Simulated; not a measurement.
## PdRh: the effect of functional

The system is PdRh.

```
Pd Rh
1.0
     1.37921    0.79629    4.49525
    -1.37921    0.79629    4.49525
     0.00000   -1.59258    4.49525
Pd Rh
1 1
Cartesian
  0.0000 0.0000 0.0000
  0.0000 0.0000 6.7429
```

The cell comes from a database or a generator and needn't be the stable form of this composition.

Alike in all runs:

| Quantity | Value |
| --- | --- |
| Program | unnamed code |
| Task | band structure |
| Potentials or basis | built-in PAW |
| k mesh | 6 × 6 × 6 |
| Occupations | fermi-dirac, width 0.05 eV |
| Spin | no spin polarisation |

Question: One run gave: pressure -17.4 GPa. Which functional did it use?
A. r2SCAN
B. LDA
C. PBEsol

Answer: B.

```tsv
functional	cutoff	pressure (GPa)
LDA	420 eV (not typed: the program's choice for these potentials)	-17.4
PBEsol	420 eV (not typed: the program's choice for these potentials)	-11.8
r2SCAN	500 eV (not typed: the program's choice for these potentials)	-7.3
```

Caveats: all runs use coarse meshes; the PAW data sets come from PBE, with cores solved anew for the run's functional, which leaves a small shift of forces and pressure.

Wall times with 2 atoms in the input: PBEsol band structure, 4.2 s; LDA band structure, 5 s; r2SCAN band structure, 7.9 s. They ran on 2 threads of Intel Xeon at 2.5 GHz (Skylake/Cascade Lake). This isn't a like-for-like benchmark. The hosts were shared, and the program was a development build.
